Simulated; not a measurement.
The cell is the one relaxed in the Materials Project (mp-6986), not relaxed further here; entries there can be hypothetical. The listed cell was then made from it by scaling, straining or moving an atom.

Ta: DFT, r2SCAN, all-electron LAPW, scalar-relativistic. What sets it apart from a plain run of this crystal: volume scaled by 1.05.

Command: `dft run input.yaml --threads 1 --pin off --max-ram 2048MiB --backend cpu --events-out ev --progress --plain --runs-dir out` The run took about 17 s on 1 thread of a shared machine.

```yaml
crystal:
  lattice:
    - [0.0, 2.1201070597, 2.1201070597]
    - [2.1201070597, 0.0, 2.1201070597]
    - [2.1201070597, 2.1201070597, 0.0]
  atoms:
    - { symbol: Ta, position: [0.0, 0.0, 0.0] }
kpoints:
  mp_grid: { grid: [14, 14, 14] }
scf:
  occupations: { method: fermi_dirac, width: 0.08 }
hamiltonian:
  xc: r2scan
  pseudopotentials: { kind: all_electron, lapw: { basis_error: 0.0005 } }
output:
  forces: true
  stress: true
  eigenvalues: true
```

Output (standing set-up lines are left out):

```
LAPW: plane waves up to 8.104 Å⁻¹, error target 5.0e-4 eV per atom; small_component_spin mean_spin; Ta in spheres of 1.499 Å, 37 of its electrons in bands, Dirac shells []
Crystal: 1 atoms, lattice volume = 19.059 Å³
Basis set: ecut = 250.2047254286284 eV, 169 PW (Γ), exchange–correlation at level 3
Space group: Fm-3m (ITA 225), of the structure as read, at distance tolerance 2.7e-5 Å
iter 1 solved again at ethr=2.22e-4 eV; its pass at ethr=1.00e-1 eV (dr2=8.23e-2 eV) is discarded
SCF iter   1: F=—  HF=-424615.380552 eV  |F-HF|=—  |Δ(HF+E_count)|=         —  Δρ=2.69e-2  dr2=8.28e-2  dr2_τ=5.54e-1  ethr=2.22e-4  ⟨swp⟩=2.9  Hψ=15126  notcnv=0
preconditioner: auto → Kerker (q_TF=auto, 3.047 Å⁻¹)  [metal: Δε(μ)=0.013 eV  Ē_g=25.187 eV  σ=0.080 eV  W_gap=0.04  n_scr=14 (ndim 8)  ℏωp=42.5 eV  f_vac=0.000  D(μ)=1.13/eV (n_scr^D=14)]
SCF iter   2: F=—  HF=-424615.350169 eV  |F-HF|=—  |Δ(HF+E_count)|=   3.04e-2  Δρ=1.63e-2  dr2=3.49e-2  dr2_τ=9.40e-2  ethr=2.22e-4  ⟨swp⟩=2.0  Hψ=7170  notcnv=0
SCF iter   3: F=—  HF=-424615.374769 eV  |F-HF|=—  |Δ(HF+E_count)|=   2.46e-2  Δρ=9.19e-3  dr2=1.31e-2  dr2_τ=3.14e-1  ethr=9.43e-5  ⟨swp⟩=2.0  Hψ=7067  notcnv=0
SCF iter   4: F=—  HF=-424615.370822 eV  |F-HF|=—  |Δ(HF+E_count)|=         —  Δρ=5.69e-3  dr2=5.69e-3  dr2_τ=6.46e-3  ethr=3.54e-5  ⟨swp⟩=2.0  Hψ=7064  notcnv=0
the basis was enlarged: its passes take 2.5 MiB over the memory plan, 1 of 1 planned eigensolver slots
SCF iter   5: F=—  HF=-424615.372434 eV  |F-HF|=—  |Δ(HF+E_count)|=   1.61e-3  Δρ=1.70e-3  dr2=6.40e-4  dr2_τ=2.36e-4  ethr=1.54e-5  ⟨swp⟩=2.0  Hψ=7061  notcnv=0
iter 6 solved again at ethr=8.87e-8 eV; its pass at ethr=1.73e-6 eV (dr2=3.28e-5 eV) is discarded
SCF iter   6: F=—  HF=-424615.372566 eV  |F-HF|=—  |Δ(HF+E_count)|=   1.32e-4  Δρ=4.34e-4  dr2=3.28e-5  dr2_τ=6.16e-5  ethr=8.87e-8  ⟨swp⟩=2.0  Hψ=11935  notcnv=0
SCF iter   7: F=—  HF=-424615.372569 eV  |F-HF|=—  |Δ(HF+E_count)|=   2.54e-6  Δρ=1.13e-4  dr2=2.31e-6  dr2_τ=1.95e-5  ethr=8.87e-8  ⟨swp⟩=2.0  Hψ=7061  notcnv=0
SCF iter   8: F=—  HF=-424615.372569 eV  |F-HF|=—  |Δ(HF+E_count)|=   4.31e-7  Δρ=2.45e-5  dr2=1.23e-7  dr2_τ=1.33e-6  ethr=6.24e-9  ⟨swp⟩=2.0  Hψ=7061  notcnv=0
SCF iter   9: F=-424615.372569 eV  HF=-424615.372569 eV  |F-HF|=2.39e-9  |Δ(HF+E_count)|=   3.73e-9  Δρ=7.86e-6  dr2=1.18e-8  dr2_τ=3.40e-8  ethr=3.32e-10  ⟨swp⟩=2.0  Hψ=7062  notcnv=0
SCF 1 converged in 9 iterations: F = -424615.372569 eV  dr2 = 1.18e-8
SCF converged after 9 iterations
Free energy (F): -424615.372569 eV
Harris-Foulkes:  -424615.372569 eV  (|F-HF|=2.39e-9)
Internal energy: -424615.349095 eV  (E = F + TS)
E sigma→0 (E₀):  -424615.360832 eV
Entropy (-TS):   -0.023474 eV (-23.474 meV/atom)
Fermi energy:    23.543131 eV
--- Per-component energies (eV) ---
  E_band       = -1972.968296
  E_kinetic    = 473923.472826
  E_xc         = -8670.780360
  E_electrostatic = -889868.041561  (all electrons and nuclei)
  E_smearing   = -0.023474  (= −TS)
  E_closure    = 0.000000  (closes the sum)
  Σ components = -424615.372569   (vs F -424615.372569, Δ=0.00e0)
  Basis errors (estimates in eV, not in F): energy 1.3e-4 per atom: plane waves 1.1e-4 (5.0e-5 summed), levels above the bands 1.3e-60, relativity 1.4e-6, radial functions 2.4e-5, core shells 4.1e-7; eigenvalues (radial functions only) 6.1e-7; not estimated: angular momenta, meshes, grids; target (lapw.basis_error) 5.0e-4; muffin-tin radii Ta 1.499 Å
--- Forces (eV/Å), atoms counted from 1 ---
  atom   1  Ta    -0.00000000     0.00000000     0.00000000
  max |Σ_I F_I| component: 1.19e-31 eV/Å
--- Stress (GPa, compression-positive) ---
       -4.344550       0.000000      -0.000000
        0.000000      -4.344550      -0.000000
       -0.000000      -0.000000      -4.344550
  P = ⅓ Tr σ = -4.3445 GPa (-43.445 kbar)
--- Band table (eV; the first three rows and the last of 104) ---
  k-point 0: bands = ["-196.8936", "-196.8936", "-196.8732", "-196.8732", "-196.8732", "-45.9553", "-11.2830", "-11.2830", "-11.2830", "3.7191", "3.7224", "3.7224", "3.7224", "3.7832", "3.7832", "3.7832", "15.0461", "24.0413", "24.0413", "24.0413", "27.2355", "27.2355", "36.0694"]
  k-point 1: bands = ["-196.8936", "-196.8936", "-196.8732", "-196.8732", "-196.8732", "-45.9508", "-11.3369", "-11.2898", "-11.2898", "3.7206", "3.7226", "3.7239", "3.7239", "3.7806", "3.7806", "3.7833", "15.2550", "23.8538", "24.1398", "24.1398", "27.1387", "27.1387", "36.5048"]
  k-point 2: bands = ["-196.8936", "-196.8936", "-196.8732", "-196.8732", "-196.8732", "-45.9383", "-11.4858", "-11.3087", "-11.3087", "3.7192", "3.7279", "3.7279", "3.7285", "3.7733", "3.7733", "3.7837", "15.8492", "23.4055", "24.3699", "24.3699", "26.9640", "26.9640", "37.4908"]
  k-point 103: bands = ["-196.8936", "-196.8936", "-196.8732", "-196.8732", "-196.8732", "-45.8344", "-12.0154", "-11.8841", "-11.6624", "3.7330", "3.7370", "3.7413", "3.7451", "3.7467", "3.7483", "3.7771", "20.5959", "21.7181", "22.8810", "25.9343", "30.1198", "33.5253", "33.7947"]
```

Spin polarisation is left out, and whether a magnetic state lies lower isn't shown here.
